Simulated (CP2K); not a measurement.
The system is Al2O3.

```xyz
10
Lattice="5.2813 0.0000 0.0000 2.1622 4.8184 0.0000 -1.8372 -1.1893 4.6579" Properties=species:S:1:pos:R:3 pbc="T T T"
Al   -0.1593    0.6908    2.7444
Al    5.5837    3.0786    1.9965
Al    1.2669    0.2771    0.1787
Al    4.2906    3.4011    4.4037
O     1.1700    1.6671    1.6276
O     1.9784    4.2954    1.2695
O     4.4664    3.7121    0.7035
O     4.5848    2.0344    2.8962
O     3.8188   -0.7508    3.5376
O     1.0312   -0.2602    3.9315
```

The cell comes from a database or a generator and needn't be the stable form of this composition.

The cell isn't the ideal one: all atoms moved at random.

Base run:

- Program: CP2K 2026.2
- Functional: PBE
- Potentials or basis: POTENTIAL_UZH Al GTH-PBE-q3, O GTH-PBE-q6; TZV2P-MOLOPT-PBE-GTH basis
- Density cutoff: 9524 eV
- k mesh: 5 × 5 × 5
- Occupations: fermi-dirac, width 0.05 eV
- Spin: no spin polarisation

Its results: band gap on the k mesh 3.55 eV, direct; pressure 9.4 GPa; largest force 14.393 eV/Å.

Problem. The run is repeated on the same cell with these changes: potentials or basis from POTENTIAL_UZH Al GTH-PBE-q3, O GTH-PBE-q6; TZV2P-MOLOPT-PBE-GTH basis to POTENTIAL_UZH Al GTH-PBE-q3, O GTH-PBE-q6; DZVP-MOLOPT-PBE-GTH basis; basis sets from Al TZV2P-MOLOPT-PBE-GTH-q3, O TZV2P-MOLOPT-PBE-GTH-q6 to Al DZVP-MOLOPT-PBE-GTH-q3, O DZVP-MOLOPT-PBE-GTH-q6. What comes out?

Solution. Band gap on the k mesh 3.53 eV, direct; pressure 10.6 GPa; largest force 14.722 eV/Å.

Caveats: the basis of atomic orbitals isn't converged, which shifts pressures, moduli and gaps; forces of over 1 eV/Å show positions far from the minimum, so gaps and moduli don't describe the material at rest.

Cost: of two timed runs behind this (PBE band structure; inputs of 10 atoms), the shorter took 2.4 min of wall time and the longer 9.2 min, on one thread of Arm Neoverse V1. Launch command: `OMP_NUM_THREADS=1 cp2k.psmp -i al2o3_bands.inp -o al2o3_bands.out`. The hosts were shared with other jobs, which can slow a run.
